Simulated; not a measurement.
Debugging a convergence test of the k-point mesh of TiTeSe, space group P3m1 (unnamed code's Python interface).

The script, `titese_kconv.py`:
```python
import logging
import sys

import dft
import matplotlib.pyplot as plt

logging.basicConfig(stream=sys.stdout, format="%(name)s: %(message)s")
log = logging.getLogger("calc")
log.setLevel(logging.INFO)

FUNCTIONAL = "r2scan"
VDW = "d3bjatm"
TOLERANCE = 1e-07
FILLING = "fixed"

lattice = dft.Lattice.of(
    (3.685128, 0.0, 0.0),
    (-1.842564, 3.191414, 0.0),
    (0.0, 0.0, 6.634751),
)
sites = [
    ("Ti", (0.0, 0.0, 0.978715)),
    ("Te", (2 / 3, 1 / 3, 0.251668)),
    ("Se", (1 / 3, 2 / 3, 0.769618)),
]
crystal = dft.Crystal(lattice=lattice)
for symbol, position in sites:
    crystal = crystal.atom(symbol, position)

calc = (
    crystal.calculation()
    .functional(FUNCTIONAL, dispersion=VDW)
    .scf(tolerance=TOLERANCE)
    .occupations(FILLING)
    .band_table()
)

rows = []
for value in [(2, 2, 1), (3, 3, 2), (4, 4, 2), (6, 6, 3), (7, 7, 4), (9, 9, 4)]:
    rep = calc.kpoints(mesh=value).run().report
    rows.append((value, rep["free_energy_ev"] / len(rep["lattice"]["sites"]), rep["n_iterations"], rep["gap_by_band_count_ev"], rep["n_kpoints"]))

log.info("        mesh   F/atom (eV)    iterations  gap by band count (eV)      k-points")
for row in rows:
    log.info(f"{str(row[0]):>12s}  {row[1]:12.5f}  {row[2]:12d}  {row[3]:22.3f}  {row[4]:12d}")

for row in rows[:-1]:
    shift = 1000 * (row[1] - rows[-1][1])
    log.info(f"{row[0]}: {shift:+.2f} meV/atom" + ("  (within 5 meV)" if abs(shift) < 5 else ""))
plt.figure(figsize=(4.5, 3))
plt.plot([str(row[0]) for row in rows], [1000 * (row[1] - rows[-1][1]) for row in rows], "o-")
plt.xlabel("mesh")
plt.ylabel("F - F(last) (meV/atom)")
plt.tight_layout()
plt.savefig("kconv.png", dpi=100)
```

Output of `python titese_kconv.py`:
```text
DeckWarning: basis.ecutwfc = 500 eV, auto-derived from the records' recommended cutoffs: set by Ti (their level for a meta-GGA)
RunWarning: iter 1: σ=0 fill of 22 bands saw a band overlap (occupied 9.6795 eV > unoccupied 9.3656 eV) — on an unconverged iterate often a transient of an unconverged empty band; one that stands at [...]
RunWarning: the bands overlap at the fill by count (22 filled at each k-point of a channel): the highest filled level, 9.644517 eV at k-index 0, stands 0.2166 eV over the lowest empty one, 9.427909 [...]
calc:         mesh   F/atom (eV)    iterations  gap by band count (eV)      k-points
calc:    (2, 2, 1)   -4993.23404            14                  -0.217             2
calc:    (3, 3, 2)   -4993.57862            10                  -0.201             6
calc:    (4, 4, 2)   -4993.64174             9                  -0.355             8
calc:    (6, 6, 3)   -4993.68059             9                  -0.302            17
calc:    (7, 7, 4)   -4993.68621             9                  -0.320            28
calc:    (9, 9, 4)   -4993.69012             8                  -0.332            43
calc: (2, 2, 1): +456.08 meV/atom
calc: (3, 3, 2): +111.51 meV/atom
calc: (4, 4, 2): +48.38 meV/atom
calc: (6, 6, 3): +9.53 meV/atom
calc: (7, 7, 4): +3.91 meV/atom  (within 5 meV)
```
(Warnings from the package without file and line, shortened, repeats left out.)

No error stopped it. What is wrong with the input all the same?

The fault: fixed occupations, though the bands overlap at this level of theory. Mended:

```diff
--- before
+++ after
@@ -13,3 +13,4 @@
 TOLERANCE = 1e-07
-FILLING = "fixed"
+FILLING = "fermi_dirac"
+WIDTH_EV = 0.1
 
@@ -33,4 +34,3 @@
     .scf(tolerance=TOLERANCE)
-    .occupations(FILLING)
-    .band_table()
+    .occupations(FILLING, width=WIDTH_EV)
 )
@@ -40,7 +40,7 @@
     rep = calc.kpoints(mesh=value).run().report
-    rows.append((value, rep["free_energy_ev"] / len(rep["lattice"]["sites"]), rep["n_iterations"], rep["gap_by_band_count_ev"], rep["n_kpoints"]))
+    rows.append((value, rep["free_energy_ev"] / len(rep["lattice"]["sites"]), rep["n_iterations"], rep["n_kpoints"]))
 
-log.info("        mesh   F/atom (eV)    iterations  gap by band count (eV)      k-points")
+log.info("        mesh   F/atom (eV)    iterations      k-points")
 for row in rows:
-    log.info(f"{str(row[0]):>12s}  {row[1]:12.5f}  {row[2]:12d}  {row[3]:22.3f}  {row[4]:12d}")
+    log.info(f"{str(row[0]):>12s}  {row[1]:12.5f}  {row[2]:12d}  {row[3]:12d}")
```

The mended script runs so:

```console
$ python titese_kconv.py
DeckWarning: basis.ecutwfc = 500 eV, auto-derived from the records' recommended cutoffs: set by Ti (their level for a meta-GGA)
calc:         mesh   F/atom (eV)    iterations      k-points
calc:    (2, 2, 1)   -4993.34598             9             2
calc:    (3, 3, 2)   -4993.63333             9             6
calc:    (4, 4, 2)   -4993.67662             8             8
calc:    (6, 6, 3)   -4993.69776            10            17
calc:    (7, 7, 4)   -4993.69961             9            28
calc:    (9, 9, 4)   -4993.69986             9            43
calc: (2, 2, 1): +353.89 meV/atom
calc: (3, 3, 2): +66.54 meV/atom
calc: (4, 4, 2): +23.25 meV/atom
calc: (6, 6, 3): +2.11 meV/atom  (within 5 meV)
calc: (7, 7, 4): +0.25 meV/atom  (within 5 meV)
```
(Warnings from the package without file and line.)

Reading the output:
- The run is spin-unpolarised.
- Dispersion corrections can be off by several per cent in the lattices of metals, and by several GPa in the pressure at a fixed cell.
- This cell is a computed structure, which may not be the phase found in nature.
- Shifts are counted from the finest mesh, which is itself no proven limit.
- Run time: 43 s on 1 thread of Arm Neoverse V2 (shared host), peak memory 0.6 GiB.

(Lines on the test bed's own set-up are left out of the output.)
